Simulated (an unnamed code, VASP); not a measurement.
**TiB: VASP beside the unnamed code**

File INCAR:

```
PREC = Accurate
ENCUT = 520
EDIFF = 1E-8
ISMEAR = -1
SIGMA = 0.03
LREAL = False
LASPH = True
NELM = 100
ALGO = Normal
ISIF = 2
LWAVE = False
LCHARG = False
GGA = PE
LEFG = True
NBANDS = 14
```

KPOINTS

```
Automatic mesh
0
Gamma
  17 17 17
```

Contents of POSCAR:

```
TiB
1.0
    0.0000000000      2.1422065399      2.1422065399
    2.1422065399      0.0000000000      2.1422065399
    2.1422065399      2.1422065399      0.0000000000
Ti B
1 1
Direct
    0.7500000000      0.7500000000      0.7500000000
    0.0000000000      0.0000000000      0.0000000000
```

Input for the unnamed code:

```yaml
crystal:
  lattice:
    - [0.0, 2.1422065399, 2.1422065399]
    - [2.1422065399, 0.0, 2.1422065399]
    - [2.1422065399, 2.1422065399, 0.0]
  atoms:
    - { symbol: Ti, position: [0.75, 0.75, 0.75] }
    - { symbol: B, position: [0.0, 0.0, 0.0] }
kpoints:
  mp_grid: { grid: [17, 17, 17] }
scf:
  occupations: { method: fermi_dirac, width: 0.03 }
hamiltonian:
  xc: pbe
  pseudopotentials: { kind: paw }
output:
  forces: true
  stress: true
  eigenvalues: true
  efg: { contact_densities: true }
```

Change from the starting cell: volume scaled by 1.06, PAW files.

Alike in both runs: task electric field gradients; functional PBE; k mesh 17 × 17 × 17; occupations fermi-dirac, width 0.03 eV; no spin polarisation.

|  | VASP | unnamed code |
| --- | --- | --- |
| version | VASP 6.6.1 | unnamed code |
| potentials or method | VASP PAW PBE potentials, release 64 (Ti_sv, B) | PAW with the unnamed code's default frozen-core files, scalar-relativistic |
| plane-wave cutoff (eV) | 520 | 420 |
| valence electrons in the cell | 15 | 15 |

```csv
,VASP,unnamed code,unnamed code less VASP
pressure (GPa),95.7,96.0,+0.31
Vzz of the field gradient on the site that differs most (V/Å²),0.0,0.0,0.00
```

With one functional, cell and mesh, what is left measures potentials, basis and numerics.

Caveats: the cell as given lies far from equilibrium; so large a pressure means that the cell lies far from this level's equilibrium, or that cutoff or potentials fall short (VASP).
